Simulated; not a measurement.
# Course of a relaxation: BeS

A trial structure of BeS was built thus: random cell by space group and Wyckoff sites (P3m1, No. 156). Lengths were set from tabulated atomic sizes, so they are only a guess.

```xyz
2
Lattice="2.8473 0.0000 0.0000 -1.4237 2.4658 0.0000 0.0000 0.0000 4.3828" Properties=species:S:1:pos:R:3 pbc="T T T"
Be    0.0000    0.0000    0.6619
S     0.0000    1.6439    4.2604
```

These are results of an electronic-structure code, DFT PBE, scalar-relativistic, plane waves, PAW, not measurements. Cutoff 420 eV, Gaussian smearing, Γ-centred meshes. Cell and atoms relax first on a coarse mesh and then on a converged one. In between, the cell is made exact in the group found at 0.06 Å. The steps can't lower the symmetry of their start. No spin polarisation.

Steps on the 6×6×4 mesh (2 atoms, 8 steps). The free energy counts from the last step; the plane-wave basis is renewed at times, which shifts energy and pressure.

```
step  ΔF (meV/atom)  V (Å³/atom)  P (GPa)  largest force component (eV/Å)
   1         1127.6        15.39    38.71                           1.350
   2          677.1        16.85    25.54                           0.197
   3          350.9        18.35    15.40                           0.349
   4          146.2        19.96     7.30                           0.448
   5           43.7        21.81     0.96                           0.400
   6           13.9        23.65    -0.66                           0.154
   7            8.4        24.04    -0.09                           0.005
   8            0.0        24.04     0.27                           0.005
```

The relaxed structure, after a last relaxation on the converged mesh:

```cif
data_structure
_symmetry_space_group_name_H-M 'P-6m2'
_symmetry_Int_Tables_number 187
_cell_length_a 3.4545
_cell_length_b 3.4545
_cell_length_c 5.0978
_cell_angle_alpha 90.000
_cell_angle_beta 90.000
_cell_angle_gamma 120.000
_cell_volume 52.68
loop_
_atom_site_label
_atom_site_type_symbol
_atom_site_symmetry_multiplicity
_atom_site_Wyckoff_symbol
_atom_site_fract_x
_atom_site_fract_y
_atom_site_fract_z
_atom_site_occupancy
Be1 Be 1 a 0.00000 0.00000 0.00000 1
S1 S 1 c 0.33333 0.66667 0.00000 1
```

The symmetry goes from P3m1 (No. 156) to P-6m2 (No. 187). The volume per atom grows by 71.2 %, from 15.4 to 26.3 Å³. The shortest distance goes from 1.82 Å (Be–S) to 1.99 Å (Be–S). The energy falls by about 1.1 eV/atom (the start's value is from the coarse mesh). The end is written in a standard setting, so origin, axes and order of atoms can differ from the start's. Be has 3 S at 1.99 Å; around S lie 3 Be at 1.99 Å.

- Volume per atom: 26.3 Å³
- Density: 1.3 g/cm³
- Energy over the elements: −0.868 eV/atom
- Gap on the 12×12×6 mesh of the 2-atom cell: 4.07 eV

Energies over the elements count from the elements' standard structures at the same level, with no fitted energy shifts.

The last run used Gaussian smearing of 0.02 eV. No dispersion correction is applied, so the spacing and binding between layers, chains or molecules are poorly described. Kohn–Sham gaps at this level usually fall short of measured ones. The reference form of S is held partly by dispersion forces, which this level lacks. A structure relaxed within its symmetry needn't be a true minimum. In all, the 4 runs took 30 s on 1 thread of Intel(R) Xeon(R) Platinum 8488C (Sapphire Rapids), with other jobs on the host. Another cell of BeS relaxed alike, in F-43m (a cell as deposited in COD), lies 203 meV/atom lower, so this cell isn't the stable form at this level.
